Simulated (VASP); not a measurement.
**LuBi: band structure with PBE**

Crystal: LuBi.

```xyz
2
Lattice="0.0000 3.1020 3.1020 3.1020 0.0000 3.1020 3.1020 3.1020 0.0000" Properties=species:S:1:pos:R:3 pbc="T T T"
Bi    0.0000    0.0000    0.0000
Lu    3.1020    3.1020    3.1020
```

The cell comes from a database or a generator and needn't be the stable form of this composition.

```
Program                : VASP 6.6.1
Task                   : band structure
Functional             : PBE
Potentials or basis    : VASP PAW PBE potentials, release 64 (Bi_d, Lu_3), 4f in core
Cutoff                 : 520 eV
k mesh                 : 8 × 8 × 8
Occupations            : methfessel-paxton, width 0.2 eV
Spin                   : no spin polarisation
Further INCAR settings : ALGO = Normal; EDIFF = 1.00e-06; ISYM = 0
```

| Property | Result |
| --- | --- |
| Band gap along the path | none (metal or under the smearing width) |

Levels at the corners of the path, in eV from the Fermi level:
```
point  band 9  band 10  band 11  band 12  band 13  band 14  band 15  band 16
    Γ  -11.67     0.81     0.81     0.81     1.16     1.16     1.16     1.96
    X  -10.54    -3.38    -0.99    -0.99    -0.41     1.32     2.78     3.59
    W  -10.38    -2.77    -2.77    -2.76     2.18     2.33     2.33     3.59
    K  -10.41    -3.21    -3.10    -1.47     0.77     3.03     3.13     3.59
    Γ  -11.67     0.81     0.81     0.81     1.16     1.16     1.16     1.94
    L  -10.38    -4.91    -1.83    -1.83     2.66     2.85     2.85     2.90
    U  -10.41    -3.21    -3.10    -1.47     0.77     3.03     3.13     3.59
    W  -10.38    -2.77    -2.77    -2.76     2.18     2.33     2.33     3.59
    L  -10.38    -4.91    -1.83    -1.83     2.66     2.85     2.85     2.90
    K  -10.41    -3.21    -3.10    -1.47     0.77     3.03     3.13     3.59
    U  -10.41    -3.21    -3.10    -1.47     0.77     3.03     3.13     3.59
    X  -10.54    -3.38    -0.99    -0.99    -0.41     1.32     2.78     3.59
```

Wall time 76 s on 1 thread of Intel(R) Xeon(R) Platinum 8375C CPU @ 2.90GHz (Ice Lake), on a shared host, peak memory 0.22 GiB.

Caveat: ASE's xc='lda' writes no GGA tag, so the PBE potentials set the functional and the run is PBE; the log is that of the step along the path at fixed density, whose energy, stress, charges and moments have no meaning; spin-orbit coupling is left out, which moves the levels of the heavy elements.
